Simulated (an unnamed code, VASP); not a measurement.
Given: the input of a run of VASP 6.6.1 on PtS2.

Contents of INCAR:

```
PREC = Accurate
ENCUT = 520
EDIFF = 1E-6
ISMEAR = -1
SIGMA = 0.05
LREAL = F
LASPH = T
NELM = 100
ALGO = Normal
ISIF = 2
LWAVE = F
LCHARG = F
GGA = PE
NBANDS = 18
```

The input KPOINTS:

```
regular mesh
0
Gamma
  7 7 5
```

POSCAR

```
PtS2
1.0
    3.6140640000      0.0000000000      0.0000000000
   -1.8070320000      3.1298712349      0.0000000000
    0.0000000000      0.0000000000      5.0388000000
Pt S
1 2
Direct
    0.0000000000      0.0000000000      0.0000000000
    0.6666666667      0.3333333333      0.7730000000
    0.3333333333      0.6666666667      0.2270000000
```

Potentials or basis: VASP PAW PBE potentials, release 64 (Pt, S).

Run with:

```console
$ cat potpaw_PBE.64/Pt/POTCAR potpaw_PBE.64/S/POTCAR > POTCAR
$ mpirun -np 1 vasp_std > vasp.out
```

Task: Set up the same calculation for the unnamed code. Potentials there: unnamed-code PAW.

Result: As run (the cutoff follows the program's own potentials):

Contents of input.yaml:

```yaml
crystal:
  lattice:
    - [3.614064, 0.0, 0.0]
    - [-1.807032, 3.1298712349, 0.0]
    - [0.0, 0.0, 5.0388]
  atoms:
    - { symbol: Pt, position: [0.0, 0.0, 0.0] }
    - { symbol: S, position: [0.6666666667, 0.3333333333, 0.773] }
    - { symbol: S, position: [0.3333333333, 0.6666666667, 0.227] }
hamiltonian:
  xc: pbe
  pseudopotentials: { kind: paw }
kpoints:
  mp_grid: { grid: [7, 7, 5] }
scf:
  occupations: { method: fermi_dirac, width: 0.05 }
output:
  forces: true
  stress: true
  eigenvalues: true
```

Potentials or basis: unnamed-code PAW.

Command:

```console
$ dft run input.yaml --threads 2 --pin off --max-ram 5632MiB --backend cpu --events-out ev --progress --plain --runs-dir out
```

Both were run:

|  | VASP | unnamed code | unnamed code less VASP |
| --- | --- | --- | --- |
| gap on the k mesh at the Fermi level (eV) | 0.79 | 0.78 | -0.008 |
| least direct gap on the mesh (eV) | 1.04 | 1.03 | -0.013 |
| pressure (GPa) | 3.9 | 4.3 | +0.45 |
| largest component of the traceless stress (GPa) | 1.78 | 1.61 | -0.169 |
| rms of the force components (eV/Å) | 0.308 | 0.325 | +0.0178 |

Atom by atom the forces differ by 0.018 eV/Å (rms over components). With one functional, cell and mesh, what is left measures potentials, basis and numerics. The two sets of potentials don't hold the same shells in valence.

Caveats: spin-orbit coupling is left out, which moves the levels of the heavy elements; an odd mesh through Γ misses points on the zone boundary, where band edges often lie (VASP); odd divisions of the mesh miss points on the zone boundary, where band edges often lie, so the gap on the mesh can be too wide (unnamed code). A hybrid or GW would open this gap; PBE tends to underestimate it.

Time and hardware:

|  | VASP | unnamed code |
| --- | --- | --- |
| wall time | not given | 1.1 s |
| run on | 1 core | 2 threads |
| processor | Intel Xeon Platinum 8375C (Ice Lake) | Arm Neoverse V1 |
| launch command | `mpirun -np 1 vasp_std > vasp.out` | `dft run input.yaml --threads 2 --pin off --max-ram 5632MiB --backend cpu --events-out ev --progress --plain --runs-dir out` |

Each run was timed once on a host shared with other jobs, which can slow it. A time includes anything else that the run computed. The unnamed code was a development build.
